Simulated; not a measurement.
The system is LaSi3Rh.

```xyz
5
Lattice="-2.1349 2.1349 4.9346 2.1349 -2.1349 4.9346 2.1349 2.1349 -4.9346" Properties=species:S:1:pos:R:3 pbc="T T T"
La    0.0000    0.0000    9.8643
Rh    0.0000    0.0000    6.4597
Si    0.0000    2.1349    2.5859
Si    2.1349    0.0000    2.5859
Si    0.0000    0.0000    4.0655
```

The cell is a database's computed one.

- Program: an electronic-structure code
- Task: relaxation of cell and atoms
- Functional: LDA
- Potentials or basis: built-in PAW
- Cutoff: 420 eV (not typed: the program's choice for these potentials)
- k mesh: 9 × 9 × 9
- Occupations: fermi-dirac, width 0.05 eV
- Spin: no spin polarisation

At the start: volume 17.99 Å³/atom.

How do energy, volume and symmetry change on relaxing?

It ends after 5 steps and the volume is 17.29 Å³/atom (-3.9 %); space group I4mm (No. 107, to 0.05 Å).

Step by step:
| step | energy change (eV) | largest force (eV/Å) | volume (Å³) |
| --- | --- | --- | --- |
| 1 | 0.0000 | 0.1910 | 89.96 |
| 2 | -0.0554 | 0.0530 | 85.56 |
| 3 | -0.0592 | 0.0103 | 86.51 |
| 4 | -0.0592 | 0.0072 | 86.46 |
| 5 | -0.0584 | 0.0073 | 86.46 |

Final structure:
```cif
data_structure
_symmetry_space_group_name_H-M 'P 1'
_symmetry_Int_Tables_number 1
_cell_length_a 5.7055
_cell_length_b 5.7055
_cell_length_c 5.7055
_cell_angle_alpha 136.638
_cell_angle_beta 136.638
_cell_angle_gamma 62.995
_cell_volume 86.46
loop_
_atom_site_label
_atom_site_type_symbol
_atom_site_fract_x
_atom_site_fract_y
_atom_site_fract_z
_atom_site_occupancy
La1 La 0.99975 0.99975 0.00000 1
Rh1 Rh 0.65415 0.65415 0.00000 1
Si1 Si 0.76188 0.26188 0.50000 1
Si2 Si 0.26188 0.76188 0.50000 1
Si3 Si 0.41233 0.41233 0.00000 1
```

Caveat: the plane-wave basis is chosen anew once the cell has moved, so the energies of steps on either side of that aren't comparable; the PAW data sets come from PBE, with cores solved anew for the run's functional, which leaves a small shift of forces and pressure.

Timing: the LDA cell relaxation behind this (5 atoms in its input) took 36 s of wall time on 2 threads of Intel Xeon Platinum 8488C (Sapphire Rapids), with a peak memory of 0.51 GiB. Launch command: `dft run input.yaml --threads 2 --pin off --max-ram 5632MiB --backend cpu --events-out ev --progress --plain --runs-dir out`. The host was shared, so the time is rough. The program was a development build.
